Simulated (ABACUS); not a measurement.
**KNbO3 under changes of volume**

One of the cells (12.976 Å³/atom); the others are scaled copies at fixed shape and fractional positions:

```
Nb K O
1.0
     3.99600    0.00000    0.00000
     0.00000    3.99600    0.00000
     0.00000    0.00000    4.06300
Nb K O
1 1 3
Direct
  0.50000 0.50000 0.50000
  0.00000 0.00000 0.01800
  0.00000 0.50000 0.54000
  0.50000 0.00000 0.54000
  0.50000 0.50000 0.04400
```

Measurements of this composition are mostly on another form, of space group No. 38.

- Program: ABACUS 3.10.1
- Functional: PBE
- Potentials or basis: PseudoDojo NC SR 0.4.1 PBE standard
- Cutoff: 1361 eV
- Density cutoff: 5442 eV
- Basis: TZDP LCAO (the cutoffs set its grid)
- k mesh: 7 × 7 × 7
- Occupations: fermi-dirac, width 0.05 eV
- Spin: no spin polarisation

| volume (Å³/atom) | energy over the lowest point (meV/atom) | pressure (GPa) | gap on the mesh (eV) | largest force (eV/Å) |
| --- | --- | --- | --- | --- |
| 12.197 | 50.73 | 16.8 | 1.78 | 1.213 |
| 12.457 | 27.60 | 11.9 | 1.73 | 0.864 |
| 12.716 | 11.97 | 7.5 | 1.69 | 0.540 |
| 12.976 | 2.99 | 3.6 | 1.64 | 0.290 |
| 13.235 | 0.00 | 0.1 | 1.60 | 0.094 |
| 13.495 | 2.44 | -3.1 | 1.56 | 0.313 |
| 13.754 | ? | ? | ? | ? |

Question: What does the run at 13.754 Å³/atom give?

Answer: Energy over the lowest point 9.72 meV/atom; pressure -5.9 GPa; gap on the mesh 1.52 eV; largest force 0.561 eV/Å.

Worked out: A Birch-Murnaghan fit of order 3 (a polynomial in V^(-2/3)) to the other rows has its minimum at 13.24 Å³/atom with B0 = V·E''(V) = 169 GPa and B' = 4.4 at fixed shape and positions, which overstates the stiffness. It gives 9.71 meV/atom at 13.754 Å³/atom, against the run's 9.72, and -dE/dV = -5.9 GPa, against -5.9. A straight line through the other rows of the gap, of slope -2.18 eV per unit of ln V, extrapolates to 1.52 eV, against the run's 1.52.

Energies are extrapolated to zero smearing.

Caveats: the atomic orbitals were generated for these runs and aren't a published set; the orbitals of K, Rb and Cs are too short, which can make volumes 7 to 10 % small; an odd mesh through Γ misses points on the zone boundary, where band edges often lie; the basis of atomic orbitals isn't converged, which shifts pressures, moduli and gaps; forces of over 1 eV/Å show positions far from the minimum, so gaps and moduli don't describe the material at rest (some runs). Spin-orbit coupling on Nb is left out.

Cost: 7 timed runs behind this (PBE equation of state; inputs of 5 atoms) needed 45 to 52 s of wall time each (median 50 s), on 4 MPI ranks of Intel Xeon Platinum 8259CL (Skylake/Cascade Lake). Launch command: `OMP_NUM_THREADS=1 mpirun -np 4 abacus > log`. The hosts were shared with other jobs.
